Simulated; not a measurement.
Structure relaxation of Cr5Se8

These are results of an electronic-structure code, DFT PBE, scalar-relativistic, plane waves, PAW, not measurements.

The start is a database structure of Cr5Se8, space group C2/m (No. 12).

Input of the last, converged step (default PAW datasets):

```yaml
crystal:
  lattice:
    - [5.8409878213, -3.6237377758, 0.0]
    - [5.8409878213, 3.6237377758, 0.0]
    - [-5.723121749, 0.0, 6.2868516703]
  atoms:
    - { symbol: Cr, position: [0.0, 0.0, 0.0], spin: 3.2 }
    - { symbol: Cr, position: [0.26972778, 0.26972778, 0.00971416], spin: 2.99 }
    - { symbol: Cr, position: [0.73027222, 0.73027222, 0.99028584], spin: 2.99 }
    - { symbol: Cr, position: [0.27031586, 0.72968414, 0.5], spin: 2.96 }
    - { symbol: Cr, position: [0.72968414, 0.27031586, 0.5], spin: 2.96 }
    - { symbol: Se, position: [0.97798972, 0.97798972, 0.67774673], spin: -0.15 }
    - { symbol: Se, position: [0.02201028, 0.02201028, 0.32225327], spin: -0.15 }
    - { symbol: Se, position: [0.45442413, 0.45442413, 0.66712621], spin: -0.16 }
    - { symbol: Se, position: [0.54557587, 0.54557587, 0.33287379], spin: -0.16 }
    - { symbol: Se, position: [0.02836082, 0.54624108, 0.83033614], spin: -0.14 }
    - { symbol: Se, position: [0.54624108, 0.02836082, 0.83033614], spin: -0.14 }
    - { symbol: Se, position: [0.97163918, 0.45375892, 0.16966386], spin: -0.14 }
    - { symbol: Se, position: [0.45375892, 0.97163918, 0.16966386], spin: -0.14 }
basis:
  ecutwfc: 420
kpoints:
  mp_grid: { grid: [8, 8, 6] }
hamiltonian:
  xc: pbe
scf:
  occupations: { method: gaussian, width: 0.1 }
output:
  forces: true
  stress: true
  eigenvalues: true
  populations: true
magnetization:
  spin_polarized: true
relax:
  adjacent_minimum: "off"
  f_tol: 0.01
  max_steps: 80
  cell: { stress_tol: 0.05 }
```

Launched as:

```bash
dft run input.yaml --threads 8 --pin off --max-ram 20480MiB --backend cpu --events-out ev --progress --plain --runs-dir out
```

Time: 15 min on 8 threads of AMD EPYC 7R43 64-Core Processor (Zen 3), on a shared host, peak memory 5.4 GiB.

End of the output:

```
--- Stress (GPa, compression-positive) ---
       -0.000203       0.000000      -0.000143
        0.000000      -0.000789       0.000000
       -0.000143       0.000000      -0.001138
  P = ⅓ Tr σ = -0.0007 GPa (-0.007 kbar)
  k-point 0 ↑: bands = ["-62.7570", "-62.6986", "-62.6973", "-62.5806", "-62.5801", "-37.4207", "-37.4207", "-37.4201", "-37.4199", "-37.4149", "-37.4144", "-37.4136", "-37.4135", "-37.4093", "-37.4092", "-37.4089", "-37.4089", "-37.3912", "-37.3910", "-37.3906", "-37.3905", "-37.3900", "-37.3897", "-37.3894", "-37.3889", "-37.3240", "-37.3234", "-37.3194", "-37.3188", "-37.3094", "-37.3093", "-37.2897", "-37.2896", "-37.2869", "-37.2869", "-37.2264", "-37.2258", "-37.2201", "-37.2200", "-37.2050", "-37.2049", "-37.2012", "-37.2006", "-37.1932", "-37.1930", "-34.1406", "-34.1308", "-34.0966", "-34.0720", "-34.0688", "-34.0679", "-34.0457", "-34.0373", "-34.0335", "-33.9512", "-33.9472", "-33.9455", "-33.9388", "-33.9294", "-33.9292", "-4.0515", "-2.5669", "-2.4625", "-2.4597", "-2.3350", "-2.3183", "-2.2870", "-2.2561", "4.0396", "4.4334", "4.4768", "4.5921", "5.0378", "5.3274", "6.0775", "6.4228", "6.5856", "6.9624", "7.0181", "7.0788", "7.0910", "7.1790", "7.2050", "7.2409", "7.5407", "7.5950", "7.8528", "8.0294", "8.4277", "8.4528", "8.5885", "8.6303", "8.7003", "8.7042", "8.8955", "9.0371", "9.1072", "9.1561", "9.1810", "9.2498", "9.2892", "9.3423", "9.5065", "9.8164", "10.1924", "10.3437", "10.4853", "10.6785", "10.7177", "11.7921", "11.8463", "11.8569", "12.1271", "12.2331", "12.3965", "12.6185", "12.8313", "14.6153", "14.8343", "15.0178", "15.1543", "15.2585", "15.5943", "15.6668", "15.8909", "16.8114", "17.1050", "17.1539", "17.7127"]
  k-point 1 ↑: bands = ["-62.7570", "-62.6986", "-62.6973", "-62.5806", "-62.5801", "-37.4207", "-37.4207", "-37.4201", "-37.4199", "-37.4148", "-37.4144", "-37.4137", "-37.4134", "-37.4094", "-37.4091", "-37.4091", "-37.4087", "-37.3912", "-37.3910", "-37.3906", "-37.3904", "-37.3900", "-37.3897", "-37.3894", "-37.3890", "-37.3244", "-37.3231", "-37.3194", "-37.3188", "-37.3094", "-37.3093", "-37.2897", "-37.2896", "-37.2869", "-37.2869", "-37.2264", "-37.2258", "-37.2201", "-37.2200", "-37.2050", "-37.2049", "-37.2012", "-37.2006", "-37.1932", "-37.1930", "-34.1406", "-34.1308", "-34.0966", "-34.0720", "-34.0688", "-34.0679", "-34.0457", "-34.0370", "-34.0334", "-33.9513", "-33.9472", "-33.9455", "-33.9387", "-33.9298", "-33.9292", "-3.9831", "-2.7268", "-2.5042", "-2.4228", "-2.3950", "-2.3254", "-2.2487", "-2.1835", "4.1660", "4.5490", "4.5944", "4.7758", "5.0952", "5.3611", "6.0924", "6.2475", "6.5784", "6.8092", "6.9028", "7.0822", "7.1128", "7.1286", "7.2216", "7.2346", "7.4989", "7.6359", "7.7470", "8.0219", "8.2535", "8.3928", "8.5196", "8.5484", "8.6706", "8.6866", "8.8639", "8.9437", "9.0836", "9.1902", "9.2159", "9.2695", "9.3869", "9.4766", "9.5610", "9.7773", "9.9902", "10.0683", "10.4633", "10.4838", "10.8961", "11.8327", "11.9000", "11.9019", "12.0003", "12.1545", "12.3646", "12.5930", "12.8151", "14.9287", "15.1019", "15.3065", "15.5159", "15.6701", "15.7784", "15.9187", "16.1206", "16.8897", "17.3700", "17.4498", "17.8588"]
  k-point 2 ↑: bands = ["-62.7570", "-62.6986", "-62.6973", "-62.5806", "-62.5801", "-37.4208", "-37.4207", "-37.4202", "-37.4198", "-37.4148", "-37.4144", "-37.4138", "-37.4133", "-37.4095", "-37.4093", "-37.4090", "-37.4085", "-37.3912", "-37.3911", "-37.3906", "-37.3904", "-37.3901", "-37.3896", "-37.3893", "-37.3891", "-37.3247", "-37.3227", "-37.3194", "-37.3188", "-37.3094", "-37.3094", "-37.2897", "-37.2896", "-37.2869", "-37.2869", "-37.2264", "-37.2258", "-37.2201", "-37.2200", "-37.2050", "-37.2049", "-37.2012", "-37.2006", "-37.1932", "-37.1930", "-34.1406", "-34.1308", "-34.0966", "-34.0720", "-34.0687", "-34.0677", "-34.0456", "-34.0366", "-34.0332", "-33.9516", "-33.9472", "-33.9456", "-33.9387", "-33.9303", "-33.9293", "-3.7894", "-3.0654", "-2.5385", "-2.4219", "-2.3979", "-2.2991", "-2.2268", "-2.1520", "4.4375", "4.8695", "4.9043", "5.2115", "5.2721", "5.4097", "5.8297", "6.1656", "6.5193", "6.5897", "6.7623", "6.8610", "6.8967", "7.0996", "7.2251", "7.2804", "7.3225", "7.4779", "7.8322", "7.9630", "8.0332", "8.0686", "8.3567", "8.3983", "8.6407", "8.6890", "8.8625", "8.9919", "9.1362", "9.2090", "9.2111", "9.3172", "9.4605", "9.4885", "9.6633", "9.7041", "9.7822", "9.9480", "10.0711", "10.4392", "11.0276", "11.5388", "11.9521", "11.9807", "12.0092", "12.1978", "12.3169", "12.5484", "12.7805", "15.6493", "15.6876", "15.8111", "16.0074", "16.2624", "16.5791", "16.6054", "16.6586", "17.1727", "17.8982", "18.0124", "18.0578"]
  k-point 113 ↓: bands = ["-59.7897", "-59.7884", "-59.6288", "-59.6238", "-59.6224", "-37.4469", "-37.4468", "-37.4462", "-37.4460", "-37.4401", "-37.4396", "-37.4391", "-37.4389", "-37.4351", "-37.4349", "-37.4347", "-37.4346", "-37.4136", "-37.4136", "-37.4133", "-37.4131", "-37.4124", "-37.4122", "-37.4120", "-37.4114", "-37.3529", "-37.3510", "-37.3474", "-37.3469", "-37.3334", "-37.3333", "-37.3103", "-37.3103", "-37.3085", "-37.3085", "-37.2580", "-37.2576", "-37.2553", "-37.2551", "-37.2359", "-37.2358", "-37.2225", "-37.2220", "-37.2158", "-37.2156", "-31.2843", "-31.2798", "-31.1983", "-31.1727", "-31.1114", "-31.1082", "-31.0744", "-31.0642", "-31.0600", "-31.0546", "-31.0340", "-31.0205", "-31.0100", "-31.0027", "-30.9907", "-3.7048", "-3.1707", "-2.6940", "-2.5470", "-2.5255", "-2.4998", "-2.4654", "-2.3631", "4.6814", "4.7520", "4.9386", "5.2882", "5.8598", "6.3367", "6.6292", "6.9161", "7.0613", "7.2502", "7.2881", "7.3467", "7.6079", "7.6906", "7.7296", "7.8821", "7.9476", "7.9716", "8.1762", "8.1770", "8.2475", "8.3777", "9.3547", "9.5914", "10.6002", "10.9202", "10.9566", "11.4273", "11.4498", "11.6321", "11.6857", "11.9370", "12.0702", "12.1669", "12.2213", "12.2603", "12.2652", "12.3624", "12.3979", "12.6791", "12.7417", "13.0516", "13.3211", "13.4001", "13.5547", "13.5580", "13.6330", "13.7667", "14.1369", "15.5812", "15.6624", "16.1554", "16.1834", "16.3140", "16.6935", "16.7000", "17.2027", "17.4688", "17.5555", "17.6760", "18.4830"]
--- Relaxed structure (5 steps of the walk, 5 accepted, 1 SCFs on fresh bases) ---
  F+E_penalty+E_count = -60648.13566901 eV   max|allowed force component| = 3.959e-4 eV/Å   (the final SCF, on the basis selected at the relaxed cell)
  cell:  # Å, volume = 265.8081 Å³
    - [5.846995, -3.622656, 0.007880]
    - [5.846995, 3.622656, 0.007880]
    - [-5.720526, 0.000000, 6.266780]
  atoms:
    - { symbol: Cr, position: [0.000000, 0.000000, 0.000000] }
    - { symbol: Cr, position: [0.270047, 0.270047, 0.011512] }
    - { symbol: Cr, position: [0.729953, 0.729953, 0.988488] }
    - { symbol: Cr, position: [0.272899, 0.727101, 0.500000] }
    - { symbol: Cr, position: [0.727101, 0.272899, 0.500000] }
    - { symbol: Se, position: [0.978951, 0.978951, 0.677040] }
    - { symbol: Se, position: [0.021049, 0.021049, 0.322960] }
    - { symbol: Se, position: [0.453525, 0.453525, 0.667285] }
    - { symbol: Se, position: [0.546475, 0.546475, 0.332715] }
    - { symbol: Se, position: [0.029135, 0.545380, 0.829801] }
    - { symbol: Se, position: [0.545380, 0.029135, 0.829801] }
    - { symbol: Se, position: [0.970865, 0.454620, 0.170199] }
    - { symbol: Se, position: [0.454620, 0.970865, 0.170199] }
--- Löwdin populations: 13 sites ---
  site symbol q [e]    m [muB]
     0     Cr     13.3632     3.2671
     1     Cr     13.3744     3.0909
     2     Cr     13.3744     3.0909
     3     Cr     13.3688     3.0249
     4     Cr     13.3688     3.0249
     5     Se     16.3468    -0.1985
     6     Se     16.3468    -0.1985
     7     Se     16.2654    -0.2374
     8     Se     16.2654    -0.2374
     9     Se     16.3051    -0.1954
    10     Se     16.3051    -0.1954
    11     Se     16.3051    -0.1954
    12     Se     16.3051    -0.1954
  spilling = 0.003563 (of n_electrons = 198.000000)
```

Absolute energies hang on the potentials; compare differences alone.

The result has space group C2/m (No. 12). Cr on Wyckoff site a (1 atom of the primitive cell) has 6 Se at 2.55–2.58 Å and 2 Cr at 3.09 Å; Cr on Wyckoff site i (2 atoms of the primitive cell) is coordinated by 6 Se at 2.45–2.58 Å; Cr on Wyckoff site h (2 atoms of the primitive cell) is coordinated by 6 Se at 2.46–2.59 Å; around Se on Wyckoff site i (2 atoms of the primitive cell) lie 4 Cr at 2.58–2.59 Å.

Against the elements it lies at -0.52 eV/atom. Energies over the elements count from the elements' standard structures at the same level, with no empirical corrections.

For metals, differences of a few meV/atom aren't resolved.

Symmetry constrained the relaxation, so the result can be a saddle point.